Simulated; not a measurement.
**MgCl2: consecutive steps of a trajectory**

All numbers below come from DFT PBE+D3(BJ), scalar-relativistic, plane waves, PAW. The runs took a 420 eV cutoff, a shifted (0.5, 0.5, 0.0 steps) 2×2×1 mesh and Fermi–Dirac smearing (0.22 eV). The mesh is coarse. No spin polarisation.

18 atoms, starting at 1.10 times the perfect crystal's volume (space group P-3m1, the cell as given, not relaxed at this level); Nosé–Hoover thermostat at 2600 K, fixed cell; 62 steps of 6 fs. The run is short and not equilibrated. The time step is on the long side.

Positions in Å, velocities in 0.01 Å/fs, forces in eV/Å; dE is the potential energy from the first frame shown.

```xyz
18
Lattice="1.8793 -3.2550 6.1183 -7.5171 0.0000 0.0000 0.0000 -6.5100 -6.1183" Properties=species:S:1:pos:R:3:v100:R:3:forces:R:3 pbc="T T T" time_fs=126.00 dE_eV=0.0000 T_K=1620
Mg   -3.6853   -6.4422   -0.3209   -0.4799    0.7519   -1.2150    0.5900    0.3516   -0.3222
Mg   -5.6210   -3.6833    1.1173    0.2398   -0.4062   -0.2119    1.7996    1.1084   -1.2552
Mg    0.0309   -6.9346    0.3415   -1.2273    0.3885    0.4852   -1.5912    1.4503   -0.1936
Mg   -2.0698   -2.9544   -0.1788   -0.9554    1.0313    0.2212    1.5568   -1.0968    0.8657
Mg   -3.9526    0.1277   -0.5660    0.3589    0.1418   -1.3211    0.2193   -0.2219    0.6021
Mg   -0.1553    0.0164   -0.0127    1.8436   -0.5405   -1.0399   -0.3754   -1.7557   -0.7169
Cl   -3.2547   -4.7681    1.5063    0.2080   -0.6170   -0.2100   -0.6101    0.9985   -0.0446
Cl   -5.8907   -0.9595    1.2714    0.3605   -0.1481   -0.2499    0.4443   -1.0277    0.1629
Cl    0.1868   -4.8265    1.7222    0.1367   -0.2755   -0.2284   -1.5543   -0.8112    0.5425
Cl   -2.2020   -0.7244    1.6287   -1.3310    0.4988   -0.1139    0.6705   -0.6353   -1.4318
Cl   -2.1881   -7.9585    1.2283    0.3137    0.5796    0.9674    0.5551    0.8365   -0.6078
Cl   -5.4706   -7.7218    0.8474   -1.1403   -0.3966    0.5956    0.8166    0.9877    2.3248
Cl   -3.7232   -2.1574   -1.3137   -0.0587    1.0687    0.4426   -1.3753    1.0325   -0.8449
Cl   -4.0035   -8.6590   -1.6298    0.1626   -0.5036    0.5719    0.5962   -0.0973   -0.5604
Cl   -0.1181   -2.1389   -1.3705    0.2528   -0.4855   -0.0654   -0.2758    0.4901    0.6432
Cl    0.1269   -8.2907   -1.5437   -0.0342   -0.7379   -0.4668   -0.8143   -1.0717   -0.2538
Cl   -1.5953   -5.1933   -1.4997    0.6358   -0.0796    0.6521   -0.5214   -0.3842    0.8719
Cl   -5.4073   -4.9582   -1.1076    0.6452    0.1597    0.2175   -0.1305   -0.1537    0.2181
18
Lattice="1.8793 -3.2550 6.1183 -7.5171 0.0000 0.0000 0.0000 -6.5100 -6.1183" Properties=species:S:1:pos:R:3:v100:R:3:forces:R:3 pbc="T T T" time_fs=132.00 dE_eV=-0.0950 T_K=1706
Mg   -3.7101   -6.3942   -0.3967   -0.3183    0.7853   -1.2489    0.8136   -0.1611    0.1810
Mg   -5.5937   -3.7000    1.0956    0.6360   -0.1643   -0.4880    1.4772    0.9567   -1.0221
Mg   -0.0546   -6.9008    0.3695   -1.5743    0.6649    0.4144   -1.1586    0.8091   -0.4539
Mg   -2.1164   -2.8999   -0.1593   -0.5514    0.7756    0.4655    1.9244   -1.1562    1.1461
Mg   -3.9293    0.1347   -0.6416    0.4575    0.1556   -1.1353    0.5614    0.3200    1.1022
Mg   -0.0466   -0.0288   -0.0807    1.7476   -0.8838   -1.1969   -0.6407   -1.0434   -0.4713
Cl   -3.2451   -4.8005    1.4934    0.1066   -0.4482   -0.2170   -0.6590    1.1595   -0.0042
Cl   -5.8667   -0.9735    1.2571    0.4417   -0.3238   -0.2142    0.4819   -1.0838    0.3138
Cl    0.1875   -4.8471    1.7111   -0.0921   -0.3832   -0.1400   -1.2512   -0.4517    0.5711
Cl   -2.2791   -0.6974    1.6148   -1.2310    0.3792   -0.3475    0.7725   -0.9050   -1.3901
Cl   -2.1664   -7.9194    1.2837    0.3910    0.7122    0.8533    0.3313    0.6780   -0.9455
Cl   -5.5355   -7.7409    0.8948   -1.0338   -0.2556    0.9355    0.6737    0.7959    1.7075
Cl   -3.7335   -2.0878   -1.2911   -0.3007    1.2146    0.2710   -1.5579    0.5609   -1.3172
Cl   -3.9907   -8.6899   -1.5980    0.2485   -0.5053    0.4721    0.4211    0.1624   -0.7502
Cl   -0.1042   -2.1659   -1.3713    0.2040   -0.4174    0.0370   -0.3615    0.4210    0.6129
Cl    0.1209   -8.3405   -1.5731   -0.1684   -0.9020   -0.4886   -0.8124   -0.7979    0.0684
Cl   -1.5594   -5.2000   -1.4561    0.5544   -0.1456    0.7965   -0.5763   -0.4052    0.7733
Cl   -5.3690   -4.9493   -1.0934    0.6074    0.1609    0.2285   -0.4396    0.1410   -0.1219
18
Lattice="1.8793 -3.2550 6.1183 -7.5171 0.0000 0.0000 0.0000 -6.5100 -6.1183" Properties=species:S:1:pos:R:3:v100:R:3:forces:R:3 pbc="T T T" time_fs=138.00 dE_eV=-0.1596 T_K=1776
Mg   -3.7235   -6.3480   -0.4708   -0.0888    0.6922   -1.1705    1.1357   -0.7012    0.6104
Mg   -5.5447   -3.7030    1.0588    0.9197    0.0251   -0.6941    0.8197    0.6419   -0.6442
Mg   -0.1580   -6.8548    0.3913   -1.7867    0.8034    0.2929   -0.4413    0.2734   -0.6050
Mg   -2.1359   -2.8614   -0.1229   -0.1300    0.5381    0.7340    1.6514   -0.9100    1.0429
Mg   -3.8977    0.1464   -0.7023    0.6358    0.2998   -0.8452    0.8756    0.8664    1.4421
Mg    0.0544   -0.0896   -0.1563    1.5833   -1.0441   -1.2690   -0.9214   -0.1978    0.0008
Cl   -3.2419   -4.8219    1.4802   -0.0016   -0.2525   -0.2173   -0.6750    1.2939    0.0351
Cl   -5.8377   -0.9984    1.2457    0.5252   -0.5077   -0.1536    0.4644   -1.1027    0.4582
Cl    0.1758   -4.8724    1.7054   -0.2477   -0.4110   -0.0529   -0.6282    0.1747    0.5111
Cl   -2.3497   -0.6789    1.5870   -1.1166    0.2165   -0.5712    0.8166   -1.1348   -1.2766
Cl   -2.1412   -7.8730    1.3306    0.4264    0.8179    0.7031    0.0367    0.4939   -1.0180
Cl   -5.5946   -7.7525    0.9597   -0.9597   -0.1596    1.1623    0.3932    0.4123    0.9035
Cl   -3.7592   -2.0117   -1.2812   -0.5286    1.2457    0.0509   -1.1679   -0.3768   -1.4048
Cl   -3.9736   -8.7196   -1.5732    0.3107   -0.4578    0.3396    0.2952    0.4961   -0.9375
Cl   -0.0936   -2.1890   -1.3661    0.1421   -0.3668    0.1295   -0.4238    0.2621    0.5065
Cl    0.1067   -8.3989   -1.6023   -0.2992   -1.0261   -0.4666   -0.7529   -0.5689    0.2766
Cl   -1.5288   -5.2108   -1.4042    0.4647   -0.2166    0.9208   -0.6044   -0.4355    0.6125
Cl   -5.3344   -4.9388   -1.0802    0.5075    0.2168    0.1792   -0.8736    0.5133   -0.5137
18
Lattice="1.8793 -3.2550 6.1183 -7.5171 0.0000 0.0000 0.0000 -6.5100 -6.1183" Properties=species:S:1:pos:R:3:v100:R:3:forces:R:3 pbc="T T T" time_fs=144.00 dE_eV=-0.0379 T_K=1768
Mg   -3.7207   -6.3112   -0.5371    0.2099    0.4839   -1.0044    1.3671   -1.1086    0.8969
Mg   -5.4833   -3.6969    1.0123    1.0492    0.1510   -0.8099    0.1662    0.4063   -0.2502
Mg   -0.2690   -6.8044    0.4046   -1.8109    0.8428    0.1390    0.4236   -0.0275   -0.7100
Mg   -2.1320   -2.8354   -0.0712    0.1902    0.3766    0.9529    1.0345   -0.4933    0.7074
Mg   -3.8530    0.1707   -0.7430    0.8765    0.5595   -0.4856    1.0680    1.2704    1.6463
Mg    0.1434   -0.1541   -0.2330    1.3540   -1.0301   -1.2160   -1.1564    0.4230    0.5733
Cl   -3.2453   -4.8308    1.4673   -0.1102   -0.0359   -0.2107   -0.6467    1.3807    0.0786
Cl   -5.8037   -1.0344    1.2387    0.5978   -0.6915   -0.0728    0.3399   -1.0580    0.5477
Cl    0.1578   -4.8964    1.7047   -0.3046   -0.3365    0.0266   -0.0273    0.7940    0.4653
Cl   -2.4131   -0.6714    1.5463   -0.9935    0.0217   -0.7748    0.8506   -1.2696   -1.1148
Cl   -2.1153   -7.8212    1.3681    0.4024    0.8842    0.5560   -0.3931    0.1903   -0.8788
Cl   -5.6506   -7.7601    1.0343   -0.9240   -0.1187    1.2652    0.1853    0.1103    0.1734
Cl   -3.7969   -1.9383   -1.2850   -0.6751    1.1109   -0.1662   -0.5349   -1.4527   -1.2461
Cl   -3.9534   -8.7448   -1.5573    0.3607   -0.3526    0.1775    0.2665    0.8542   -1.0872
Cl   -0.0871   -2.2099   -1.3558    0.0692   -0.3497    0.2003   -0.4845    0.0011    0.3357
Cl    0.0850   -8.4636   -1.6291   -0.4143   -1.1135   -0.4204   -0.6023   -0.3397    0.3562
Cl   -1.5037   -5.2260   -1.3456    0.3700   -0.2917    1.0125   -0.6182   -0.4456    0.3655
Cl   -5.3081   -4.9232   -1.0719    0.3403    0.3245    0.0686   -1.2383    0.7648   -0.8594
18
Lattice="1.8793 -3.2550 6.1183 -7.5171 0.0000 0.0000 0.0000 -6.5100 -6.1183" Properties=species:S:1:pos:R:3:v100:R:3:forces:R:3 pbc="T T T" time_fs=150.00 dE_eV=0.2224 T_K=1694
Mg   -3.6983   -6.2899   -0.5913    0.5241    0.2162   -0.7896    1.2347   -1.1748    0.9958
Mg   -5.4188   -3.6849    0.9616    1.0413    0.2417   -0.8401   -0.3371    0.3354    0.0785
Mg   -0.3753   -6.7537    0.4079   -1.6168    0.8416   -0.0364    1.3780   -0.0669   -0.7679
Mg   -2.1131   -2.8162   -0.0086    0.3713    0.3063    1.0929    0.4583   -0.1316    0.3664
Mg   -3.7925    0.2135   -0.7605    1.1314    0.8560   -0.0879    0.9722    1.1484    1.7225
Mg    0.2169   -0.2132   -0.3023    1.0836   -0.8971   -1.0283   -1.2353    0.7904    1.1145
Cl   -3.2551   -4.8262    1.4550   -0.2109    0.1923   -0.1960   -0.5633    1.4025    0.1306
Cl   -5.7659   -1.0814    1.2370    0.6420   -0.8643    0.0174    0.1111   -0.9445    0.5620
Cl    0.1392   -4.9128    1.7086   -0.2785   -0.1734    0.1018    0.3893    1.2406    0.4456
Cl   -2.4689   -0.6763    1.4940   -0.8611   -0.1870   -0.9495    0.9059   -1.2742   -0.8997
Cl   -2.0929   -7.7669    1.3974    0.2971    0.8886    0.4421   -0.9478   -0.2655   -0.5889
Cl   -5.7055   -7.7667    1.1115   -0.9130   -0.1170    1.2645    0.0830   -0.0728   -0.3660
Cl   -3.8403   -1.8784   -1.3012   -0.7302    0.8351   -0.3531   -0.0382   -2.0664   -1.0052
Cl   -3.9304   -8.7619   -1.5519    0.4137   -0.1915   -0.0033    0.3265    1.1585   -1.1406
Cl   -0.0853   -2.2310   -1.3421   -0.0157   -0.3798    0.2419   -0.5592   -0.3168    0.1420
Cl    0.0570   -8.5325   -1.6527   -0.4909   -1.1577   -0.3723   -0.2709   -0.0359    0.2902
Cl   -1.4844   -5.2458   -1.2827    0.2716   -0.3637    1.0541   -0.6333   -0.3884   -0.0072
Cl   -5.2936   -4.8999   -1.0720    0.1380    0.4455   -0.0892   -1.2741    0.6623   -1.0726
18
Lattice="1.8793 -3.2550 6.1183 -7.5171 0.0000 0.0000 0.0000 -6.5100 -6.1183" Properties=species:S:1:pos:R:3:v100:R:3:forces:R:3 pbc="T T T" time_fs=156.00 dE_eV=0.5288 T_K=1592
Mg   -3.6579   -6.2852   -0.6319    0.7604   -0.0305   -0.5650    0.6855   -0.9059    0.9573
Mg   -5.3584   -3.6679    0.9115    0.9295    0.3301   -0.8051   -0.6988    0.3787    0.2965
Mg   -0.4630   -6.7034    0.4002   -1.1954    0.8417   -0.2047    2.2988   -0.0150   -0.6332
Mg   -2.0874   -2.7986    0.0600    0.4383    0.3003    1.1595    0.0642    0.0514    0.0818
Mg   -3.7173    0.2734   -0.7535    1.3012    1.0405    0.3270    0.3333    0.3074    1.7493
Mg    0.2734   -0.2617   -0.3564    0.8148   -0.6940   -0.7291   -1.1151    0.9937    1.4845
Cl   -3.2706   -4.8077    1.4438   -0.2940    0.4205   -0.1720   -0.4175    1.3482    0.1896
Cl   -5.7266   -1.1382    1.2408    0.6445   -1.0150    0.1068   -0.1736   -0.7666    0.5241
Cl    0.1243   -4.9172    1.7169   -0.1996    0.0476    0.1734    0.6115    1.4749    0.4113
Cl   -2.5164   -0.6938    1.4323   -0.7153   -0.3868   -1.0841    0.9937   -1.1317   -0.6030
Cl   -2.0796   -7.7146    1.4212    0.1038    0.8146    0.3758   -1.4483   -0.7627   -0.2817
Cl   -5.7602   -7.7741    1.1860   -0.9130   -0.1397    1.1903    0.0489   -0.1868   -0.7202
Cl   -3.8845   -1.8381   -1.3274   -0.7198    0.5146   -0.4987    0.2703   -1.9563   -0.7159
Cl   -3.9038   -8.7678   -1.5577    0.4791    0.0104   -0.1829    0.4105    1.3266   -1.0456
Cl   -0.0890   -2.2555   -1.3268   -0.1141   -0.4577    0.2559   -0.6370   -0.5767   -0.0057
Cl    0.0260   -8.6026   -1.6738   -0.4869   -1.1407   -0.3518    0.3907    0.4087    0.0129
Cl   -1.4711   -5.2696   -1.2191    0.1680   -0.4155    1.0203   -0.6679   -0.1902   -0.5557
Cl   -5.2915   -4.8698   -1.0826   -0.0430    0.5218   -0.2726   -0.9491    0.2023   -1.1465
18
Lattice="1.8793 -3.2550 6.1183 -7.5171 0.0000 0.0000 0.0000 -6.5100 -6.1183" Properties=species:S:1:pos:R:3:v100:R:3:forces:R:3 pbc="T T T" time_fs=162.00 dE_eV=0.8958 T_K=1463
Mg   -3.6071   -6.2935   -0.6591    0.8450   -0.2036   -0.3520   -0.0548   -0.5357    0.8769
Mg   -5.3073   -3.6453    0.8650    0.7414    0.4302   -0.7361   -0.9644    0.4232    0.3600
Mg   -0.5187   -6.6527    0.3834   -0.5797    0.8261   -0.2918    2.9595   -0.1996   -0.0730
Mg   -2.0605   -2.7801    0.1305    0.4340    0.3102    1.1605   -0.1438    0.0008   -0.1890
Mg   -3.6364    0.3384   -0.7213    1.2513    0.9871    0.7655   -0.8801   -0.8575    1.8781
Mg    0.3147   -0.2965   -0.3898    0.5886   -0.4554   -0.3705   -0.8545    1.0672    1.5819
Cl   -3.2904   -4.7758    1.4343   -0.3491    0.6363   -0.1380   -0.2115    1.2176    0.2492
Cl   -5.6886   -1.2032    1.2498    0.6001   -1.1319    0.1902   -0.4608   -0.5089    0.4747
Cl    0.1153   -4.9071    1.7294   -0.0956    0.2954    0.2369    0.6836    1.5343    0.3367
Cl   -2.5547   -0.7227    1.3639   -0.5520   -0.5529   -1.1615    1.0977   -0.8343   -0.1808
Cl   -2.0804   -7.6692    1.4425   -0.1458    0.6743    0.3424   -1.6051   -1.0649   -0.1800
Cl   -5.8151   -7.7835    1.2543   -0.9166   -0.1787    1.0683    0.0410   -0.2677   -0.9384
Cl   -3.9266   -1.8166   -1.3610   -0.6673    0.2413   -0.5976    0.4740   -1.4451   -0.4158
Cl   -3.8729   -8.7607   -1.5738    0.5546    0.2280   -0.3370    0.4386    1.3214   -0.8030
Cl   -0.0990   -2.2859   -1.3114   -0.2237   -0.5632    0.2550   -0.6809   -0.6411   -0.0436
Cl   -0.0014   -8.6694   -1.6949   -0.3456   -1.0434   -0.3982    1.4000    0.9432   -0.5262
Cl   -1.4642   -5.2956   -1.1602    0.0538   -0.4182    0.8800   -0.7468    0.2187   -1.3012
Cl   -5.2987   -4.8373   -1.1047   -0.1619    0.5142   -0.4609   -0.4917   -0.3715   -1.1065
```

Q: What is the next frame?

A:
```xyz
18
Lattice="1.8793 -3.2550 6.1183 -7.5171 0.0000 0.0000 0.0000 -6.5100 -6.1183" Properties=species:S:1:pos:R:3:v100:R:3:forces:R:3 pbc="T T T" time_fs=168.00 dE_eV=1.2415 T_K=1349
Mg   -3.5564   -6.3097   -0.6741    0.7609   -0.3008   -0.1546   -0.7350   -0.2541    0.8071
Mg   -5.2694   -3.6163    0.8231    0.4963    0.5266   -0.6740   -1.1574    0.3365    0.2348
Mg   -0.5326   -6.6042    0.3652    0.1556    0.7272   -0.2007    3.2362   -0.7110    0.8635
Mg   -2.0353   -2.7614    0.1993    0.4013    0.2742    1.0926   -0.1744   -0.3333   -0.4983
Mg   -3.5671    0.3918   -0.6617    0.9247    0.7006    1.2325   -1.9750   -1.6352    1.9396
Mg    0.3441   -0.3164   -0.4008    0.4240   -0.2132   -0.0175   -0.5801    1.0004    1.4023
Cl   -3.3125   -4.7314    1.4272   -0.3682    0.8284   -0.0945    0.0326    1.0246    0.3015
Cl   -5.6546   -1.2740    1.2636    0.5107   -1.1978    0.2683   -0.7181   -0.1213    0.4477
Cl    0.1129   -4.8817    1.7454    0.0136    0.5465    0.2858    0.6599    1.4777    0.2230
Cl   -2.5827   -0.7602    1.2929   -0.3719   -0.6596   -1.1569    1.1784   -0.3800    0.4126
Cl   -2.0971   -7.6337    1.4623   -0.3892    0.5086    0.3001   -1.3356   -1.0533   -0.3864
Cl   -5.8702   -7.7956    1.3142   -0.9215   -0.2297    0.9168    0.0383   -0.3259   -1.0668
Cl   -3.9646   -1.8091   -1.3991   -0.5884    0.0485   -0.6521    0.5866   -0.9387   -0.1571
Cl   -3.8372   -8.7404   -1.5981    0.6281    0.4356   -0.4457    0.3722    1.1702   -0.4695
Cl   -0.1158   -2.3231   -1.2962   -0.3362   -0.6600    0.2581   -0.6538   -0.4509    0.0436
Cl   -0.0154   -8.7278   -1.7216   -0.0550   -0.8741   -0.5326    2.1894    1.2750   -1.0487
Cl   -1.4646   -5.3198   -1.1135   -0.0772   -0.3431    0.6118   -0.8558    0.7580   -2.0958
Cl   -5.3109   -4.8081   -1.1379   -0.2132    0.4211   -0.6358   -0.1081   -0.8386   -0.9530
```

Cost: 1 run of about 9.4 core-minutes (earlier runs that led there not counted), on Arm Neoverse V2 (shared hosts).